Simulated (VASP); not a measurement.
Runs of VASP 6.6.1 on In2Ni3S2. It takes space group R-3m (No. 166, trigonal). The conventional cell has a = 5.319 Å, b = 5.319 Å, c = 13.403 Å, α = 90.00°, β = 90.00°, γ = 120.00°. Around In (site symmetry -3m) lie 6 Ni at 2.66 Å and 2 S at 2.97 Å. In (site symmetry -3m) is surrounded by 6 Ni at 2.71 Å. Ni (site symmetry 2/m) has 2 S at 2.15 Å as nearest neighbours. S (site symmetry 3m) is surrounded by 3 Ni at 2.15 Å. The cell is a database's computed one.

| task | level | potentials or basis | spin | cell | cutoff (eV) | pressure (GPa) | largest force (eV/Å) |
| --- | --- | --- | --- | --- | --- | --- | --- |
| band structure | PBEsol | VASP PAW PBE potentials, release 64 (In_d, Ni, S) | off | R-3m, 15.64 Å³/atom | 520 | -0.1 | - |
| band structure | LDA | VASP PAW LDA potentials, release 64 (In_d, Ni, S) | off | R-3m, 15.64 Å³/atom | 520 | -3.9 | (a) |
| relaxation of cell and atoms | PBEsol | VASP PAW PBE potentials, release 64 (In_d, Ni, S) | off | relaxed | 600 | 0.1 | 0.01 |
| band structure | r2SCAN | VASP PAW PBE potentials, release 64 (In_d, Ni, S) | off | R-3m, 15.64 Å³/atom | 520 | 2.6 | 0.05 |
| band structure | PBEsol | VASP PAW PBE potentials, release 64 (In_d, Ni, S) | SOC, no magnetisation | R-3m, 15.64 Å³/atom | 520 | (b) | 0.01 |

Alike in all rows: k mesh 8 × 8 × 8; smearing methfessel-paxton 0.1 eV.

Question: Estimate the missing entries.

Answer: (a) 0.33; (b) 0.0.

Caveats: the PAW data sets were made with another functional, which shifts forces and pressure a little (some runs).

Wall times with 7 atoms in the input: PBEsol band structure, 3.7 min; LDA band structure, 4.5 min; r2SCAN band structure, 9.9 min; PBEsol cell relaxation, 12 min; PBEsol band structure with spin-orbit coupling, 21 min. They ran on 4 MPI ranks of Intel Xeon Platinum 8488C (Sapphire Rapids). Launch command of the longest: `mpirun -np 4 vasp_ncl > vasp.out`. The times give a sense of scale, and aren't a controlled comparison. The hosts were shared, so the times are rough.
